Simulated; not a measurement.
# Th2HN3 (P3m1): zero-pressure volume and bulk modulus with r²SCAN + D4

An exercise on one series of results from a longer session: the logs are not shown, and one member is left open.

Program: an electronic-structure code. Level of theory: DFT r²SCAN + D4, scalar-relativistic, plane waves, PAW. These are calculated values, not measurements.

7 further runs of the same task are left out: 1 that didn't finish, 6 set aside as unsound or not needed.

### The structure to begin with

The structure is trigonal, space group P3m1 (No. 156). Conventional cell: a = 4.021 Å, b = 4.021 Å, c = 6.173 Å, α = 90.00°, β = 90.00°, γ = 120.00°. H (site symmetry 3m) has 1 N at 1.03 Å as nearest neighbours. N (site symmetry 3m) has 4 Th at 2.37 to 2.46 Å as nearest neighbours. N (site symmetry 3m) has 4 Th at 2.30 to 2.41 Å as nearest neighbours. N (site symmetry 3m) is surrounded by 1 H at 1.03 Å. Around Th (site symmetry 3m) lie 7 N at 2.41 to 2.73 Å. Around Th (site symmetry 3m) lie 4 N at 2.30 to 2.37 Å and 3 H at 2.44 Å.

Coordinates:

```xyz
6
Lattice="4.0208 0.0000 0.0000 -2.0104 3.4821 0.0000 0.0000 0.0000 6.1726" Properties=species:S:1:pos:R:3 pbc="T T T"
H     0.0000    0.0000    5.2472
N     2.0104    1.1607    4.0042
N     0.0000    2.3214    2.1907
N     0.0000    0.0000    0.1092
Th    2.0104    1.1607    1.5460
Th    0.0000    2.3214    4.4946
```

An earlier run at PBE left this cell at 14.404 Å³/atom and -0.10 GPa (6×6×4 mesh), mesh gap 1.40 eV.

The first run:

input.yaml

```yaml
crystal:
  lattice:
    - [4.0208260251, 0.0, 0.0]
    - [-2.0104130125, 3.4821374819, 0.0]
    - [0.0, 0.0, 6.1725752145]
  atoms:
    - { symbol: H, position: [0.0, 0.0, 0.8500853901] }
    - { symbol: "N", position: [0.6666666667, 0.3333333333, 0.6487136241] }
    - { symbol: "N", position: [0.3333333333, 0.6666666667, 0.3549047351] }
    - { symbol: "N", position: [0.0, 0.0, 0.0176953535] }
    - { symbol: Th, position: [0.6666666667, 0.3333333333, 0.2504590946] }
    - { symbol: Th, position: [0.3333333333, 0.6666666667, 0.7281518026] }
basis:
  ecutwfc: 500
  ecutrho_ratio: 4
kpoints:
  mp_grid: { grid: [6, 6, 4] }
hamiltonian:
  xc: r2scan
  dispersion: d4
scf:
  occupations: { method: gaussian, width: 0.05 }
output:
  forces: true
  stress: true
  eigenvalues: true
relax:
  f_tol: 0.02
  max_steps: 40
  cell: { stress_tol: 0.2, fix: [volume] }
```

Launch:

```bash
dft run input.yaml --threads 8 --pin off --max-ram 12288MiB --backend cpu --events-out ev --progress --plain --runs-dir out
```

Among the steps run: At the given cell; Stepping to 14.238 Å³/atom; Stepping to 14.174 Å³/atom; Volume × 0.98 of the new zero; Volume × 1.02 of the new zero; Volume × 1.04 of the new zero; Volume × 1.06 of the new zero.

One of the session's tables, all rows but one given; the rest of the session is left out.

It belongs to the step «Energy and pressure against volume». 

| volume (Å³/atom) | energy (meV/atom) | pressure (GPa) |
| --- | --- | --- |
| 13.890 | 2.01 | 2.32 |
| 14.174 | 0.00 | -0.01 |
| 14.457 | ? | ? |
| 14.741 | 7.20 | -3.88 |
| 15.024 | 15.42 | -5.37 |

Estimate the missing values for volume (Å³/atom) = 14.457.

Worked estimate for «energy (meV/atom)». A straight line through the neighbours (14.174, 0.00) and (14.741, 7.20) gives 0.00 + (7.20 − 0.00) × (14.457 − 14.174) / (14.741 − 14.174) = 3.59; a parabola fitted to 4 rows on both sides gives 1.89.

**Answer.** energy (meV/atom): 1.89; pressure (GPa): -2.08. In «energy (meV/atom)» the line misses by +1.70 and the parabola by 0.00.

Run times: 8 of the runs behind this (inputs of 6 atoms) needed 6.5 to 23 s of wall time each (median 17 s), on 8 threads of Arm Neoverse V1. Among them: PBE fixed-volume relaxation, 6.5 s. The hosts were shared, so the times are rough. The program was a development build.
